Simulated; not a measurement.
BaAu₂, DFT, PBEsol, all-electron LAPW, scalar-relativistic, run on 1 thread of Intel(R) Xeon(R) Platinum 8488C (Sapphire Rapids) on a shared host.

The cell is COD entry 1510358, as deposited and not checked against the literature; nothing was relaxed. The listed cell was then made from it by scaling, straining or moving an atom.

Command: `dft run input.yaml --threads 1 --pin off --max-ram 4096MiB --backend cpu --events-out ev --progress --plain --runs-dir out`

```yaml
crystal:
  lattice:
    - [4.8982217474, 0.0, 0.0]
    - [-2.4491108737, 4.2419844666, 0.0]
    - [0.0, 0.0, 4.1997852156]
  atoms:
    - { symbol: Ba, position: [0.0, 0.0, 0.0] }
    - { symbol: Au, position: [0.3333333333, 0.6666666667, 0.5] }
    - { symbol: Au, position: [0.6666666667, 0.3333333333, 0.5] }
kpoints:
  mp_grid: { grid: [9, 9, 9] }
  band_path:
    path:
      - [0.0, 0.0, 0.0]
      - [0.5, 0.0, 0.0]
      - [0.3333333333, 0.3333333333, 0.0]
      - [0.0, 0.0, 0.0]
      - [0.0, 0.0, 0.5]
      - [0.5, 0.0, 0.5]
      - [0.3333333333, 0.3333333333, 0.5]
      - [0.0, 0.0, 0.5]
      - [0.5, 0.0, 0.5]
    npoints: 5
scf:
  occupations: { method: fermi_dirac, width: 0.03 }
hamiltonian:
  xc: pbesol
  pseudopotentials: { kind: all_electron, lapw: { basis_error: 0.001 } }
output:
  forces: true
  stress: true
  eigenvalues: true
```

Q: How large is the problem that the program sets up?

A: 60 irreducible k-points, 839 plane waves at Γ, 69 bands.

Q: Estimate the wall time and the peak memory.

A: 64 s of wall time for 8 SCF iterations, with a peak of 0.75 GiB. Times on shared machines scatter by tens of per cent.
